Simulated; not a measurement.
# Cr3Ga (database structure): how the settings move a relaxation

How sensitive is a relaxation of Cr3Ga (database structure) to its settings? A reference run comes first, then three runs with altered input.

Method: reference: DFT PBE, plane waves, PAW, scalar-relativistic, no spin polarisation.

1 further run of the same task is left out (for a known fault of the program).

### Step 1. The system as given

It takes space group Pm-3n (No. 223, cubic). The conventional cell has a = 4.712 Å, b = 4.712 Å, c = 4.712 Å, α = 90.00°, β = 90.00°, γ = 90.00°. Cr (site symmetry -4m2) has 2 Cr at 2.36 Å and 4 Ga at 2.63 Å as nearest neighbours. Ga (site symmetry m-3) has 12 Cr at 2.63 Å as nearest neighbours.

Structure file:

```xyz
8
Lattice="4.7118 0.0000 0.0000 0.0000 4.7118 0.0000 0.0000 0.0000 4.7118" Properties=species:S:1:pos:R:3 pbc="T T T"
Cr    1.1780    0.0000    2.3559
Cr    2.3559    3.5339    0.0000
Cr    3.5339    0.0000    2.3559
Cr    2.3559    1.1780    0.0000
Cr    0.0000    2.3559    3.5339
Cr    0.0000    2.3559    1.1780
Ga    0.0000    0.0000    0.0000
Ga    2.3559    2.3559    2.3559
```

### Step 2. Baseline

Input file input.yaml:

```yaml
crystal:
  lattice:
    - [4.711836, 0.0, 0.0]
    - [0.0, 4.711836, 0.0]
    - [0.0, 0.0, 4.711836]
  atoms:
    - { symbol: Cr, position: [0.25, 0.0, 0.5] }
    - { symbol: Cr, position: [0.5, 0.75, 0.0] }
    - { symbol: Cr, position: [0.75, 0.0, 0.5] }
    - { symbol: Cr, position: [0.5, 0.25, 0.0] }
    - { symbol: Cr, position: [0.0, 0.5, 0.75] }
    - { symbol: Cr, position: [0.0, 0.5, 0.25] }
    - { symbol: Ga, position: [0.0, 0.0, 0.0] }
    - { symbol: Ga, position: [0.5, 0.5, 0.5] }
  symmetry: { tolerance: 0.0003 }
kpoints:
  mp_grid: { grid: [4, 4, 4], shift: [0, 0, 0] }
magnetization:
  spin_polarized: false
scf:
  occupations: { method: fermi_dirac }
hamiltonian:
  pseudopotentials: { kind: paw }
  xc: pbe
basis:
  ecutwfc: 420
output:
  forces: true
  stress: true
  eigenvalues: true
relax:
  max_steps: 40
  cell: {}
```

Run with:

```bash
$ dft run input.yaml --threads 1 --pin off --max-ram 2560MiB --backend cpu --events-out ev --progress --plain --runs-dir out
```

### Step 3. Changed: occupations.method tetrahedron

input.yaml: that of step 2 with these lines changed.

```diff
@@ -20,3 +20,3 @@
 scf:
-  occupations: { method: fermi_dirac }
+  occupations: { method: tetrahedron }
 hamiltonian:
```

### Step 4. Variant: preconditioner ldos, pseudopotentials.source jth, hubbard.sites [{species: Cr, l: d, u_eff: 4.0}], hubbard.double_counting fll

input.yaml: that of step 2 with these lines changed.

```diff
@@ -21,5 +21,7 @@
   occupations: { method: fermi_dirac }
+  mixing: { preconditioner: ldos }
 hamiltonian:
-  pseudopotentials: { kind: paw }
+  pseudopotentials: { kind: paw, source: jth }
   xc: pbe
+  hubbard: { sites: [{ species: Cr, l: d, u_eff: 4.0 }], double_counting: fll }
 basis:
```

### Step 5. Variant: mixing.algorithm msr1, mixing.beta 0.5, xc revpbe

input.yaml: that of step 2 with these lines changed.

```diff
@@ -21,5 +21,6 @@
   occupations: { method: fermi_dirac }
+  mixing: { algorithm: msr1, beta: 0.5 }
 hamiltonian:
   pseudopotentials: { kind: paw }
-  xc: pbe
+  xc: revpbe
 basis:
```

Q: Predict the outcome of this session. Wanted: for each run, ending; energy change; pressure; gap; force.

**Answer**, as computed:

| run | ending | energy change | pressure (GPa) | gap (eV) | force (eV/Å) | cycles | time |
| --- | --- | --- | --- | --- | --- | --- | --- |
| reference | converged | 0 | 0.0 | 0.00 | 0.00 | 27 | 16 s |
| 1: occupations.method tetrahedron | converged | -1.6 meV/atom (σ→0) | 0.0 | 0.00 | 0.00 | 36 | 18 s |
| 2: preconditioner ldos, pseudopotentials.source jth, hubbard.sites [{species: Cr, l: d, u_eff: 4.0}], hubbard.double_counting fll | converged | not comparable | 0.0 | 0.00 | 0.00 | 75 | 43 s |
| 3: mixing.algorithm msr1, mixing.beta 0.5, xc revpbe | converged | not comparable | 0.0 | 0.00 | 0.00 | 36 | 21 s |

**Reading.** «occupations.method tetrahedron» moves the energy by -1.6 meV/atom. Run 2 ran under the cutoff that the potentials recommend, as the log warns, so basis error is mixed into its values, and swamps them where the cutoff is far short. A changed U is a change of model: its shifts are not errors of convergence. Of the variants the dearest is «preconditioner ldos, pseudopotentials.source jth, hubbard.sites [{species: Cr, l: d, u_eff: 4.0}], hubbard.double_counting fll» (43 s), the cheapest «occupations.method tetrahedron» (18 s), on a shared host. The reference leaves spin out although Cr can carry a moment, so its state need not be the lowest.

The reference is no final answer either: its mesh is coarse for a cell with so small a gap or none.

Time and hardware: 4 timed runs behind this (inputs of 8 atoms) took 16 to 43 s of wall time each, on one thread of Intel Xeon Platinum 8375C (Ice Lake). The machines were shared, and the program was a development build.
